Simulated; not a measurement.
The system is LaTe.

```xyz
2
Lattice="0.0000 3.2180 3.2180 3.2180 0.0000 3.2180 3.2180 3.2180 0.0000" Properties=species:S:1:pos:R:3 pbc="T T T"
La    0.0000    0.0000    0.0000
Te    3.2180    3.2180    3.2180
```

Base run:

- Program: an electronic-structure code
- Functional: LDA
- Potentials or basis: built-in PAW
- Cutoff: 420 eV (not typed: the program's choice for these potentials)
- k mesh: 7 × 7 × 7
- Occupations: fermi-dirac, width 0.05 eV
- Spin: no spin polarisation

Its results: band gap on the k mesh none (metal or under the smearing width); pressure -2.5 GPa.

Q: The run is repeated on the same cell with these changes: hubbard terms from none to La f U = 6 eV; hubbard projectors from none to ortho-atomic (the default). What comes out?

A: Band gap on the k mesh none (metal or under the smearing width); pressure -1.6 GPa.

Caveats: spin-orbit coupling is left out, which moves the levels of the heavy elements; the PAW data sets come from PBE, with cores solved anew for the run's functional, which leaves a small shift of forces and pressure; the magnetic or orbital state may not be the lowest (some runs); U without spin polarisation on a metal has little footing (some runs); the U is typed as a test and isn't derived for this compound (some runs).

Wall-clock times with 2 atoms in the input: LDA+U band structure, 3.9 s; LDA band structure, 3.9 s. They ran on 2 threads of Arm Neoverse V2. The times give a sense of scale, and aren't a controlled comparison. The hosts were shared with other jobs. The program was a development build.
